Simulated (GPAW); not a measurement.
Runs of GPAW 26.7.0 on GaP. The structure is hexagonal, space group P6_3mc (No. 186). The conventional cell has a = 3.842 Å, b = 3.842 Å, c = 6.333 Å, α = 90.00°, β = 90.00°, γ = 120.00°. Around Ga (site symmetry 3m) lie 4 P at 2.36 to 2.37 Å. Around P (site symmetry 3m) lie 4 Ga at 2.36 to 2.37 Å. Measurements of this composition are mostly on another form, of space group No. 216.

```tsv
task	level	potentials or basis	spin	cell	eigensolver	band path	band points	spin axis theta (degrees)	spin axis phi (degrees)	gap on the mesh (eV)	pressure (GPa)	largest force (eV/Å)
band structure	OLYP	PAW data sets generated in the run's folder for this functional, pw	SOC, no magnetisation	as given	davidson	GMKGALHA,LM,KH	80	0	0	(b)	5.7	-
single point	TB-mBJ	GPAW PAW data sets for LDA (gpaw-data 1.2.1), pw	off	as given	-	-	-	-	-	2.25	-	-
band structure	AM05	PAW data sets generated in the run's folder for this functional, pw	SOC, no magnetisation	as given	-	GMKGALHA,LM,KH	100	90	0	1.35	1.8	0.01
relaxation of cell and atoms	rSCAN	GPAW PAW data sets (gpaw-data 1.2.1), pw	off	relaxed to -2 GPa	-	-	-	-	-	1.65	-2.1	0.01
band structure	revTPSS	GPAW PAW data sets (gpaw-data 1.2.1), pw	SOC, no magnetisation	as given	davidson	GMKGALHA,LM,KH	100	90	45	(a)	2.8	0.01
```

Alike in all rows: k mesh 6 × 6 × 3; cutoff (eV) 600; smearing fermi-dirac 0.05 eV.

Question: Estimate the missing entries.

Answer: (a) 1.46; (b) 1.62.

Caveats: spin-orbit coupling was added after a scalar SCF, so levels and gaps hold it while energy, forces, pressure and moments don't (some runs); this program's spin-orbit splittings come out too wide for heavy elements (some runs); the PAW data sets were made with another functional, which shifts forces and pressure a little (some runs); an odd mesh through Γ misses points on the zone boundary, where band edges often lie (some runs); a model potential gives levels but no total energy (some runs); the real-space grid changes only in steps as the cell moves (some runs).

A k mesh can miss the band edges, and rows without SOC leave out spin-orbit coupling on Ga.

Runs at the PBE level aren't shown here.

Wall-clock times with 4 atoms in the input: TB-mBJ single point, 50 s; AM05 band structure, 81 s; OLYP band structure, 81 s; revTPSS band structure, 4.1 min; rSCAN cell relaxation, 8.2 min. They ran on one thread of Arm Neoverse V1 or Arm Neoverse V2. This isn't a like-for-like benchmark. The hosts were shared with other jobs.
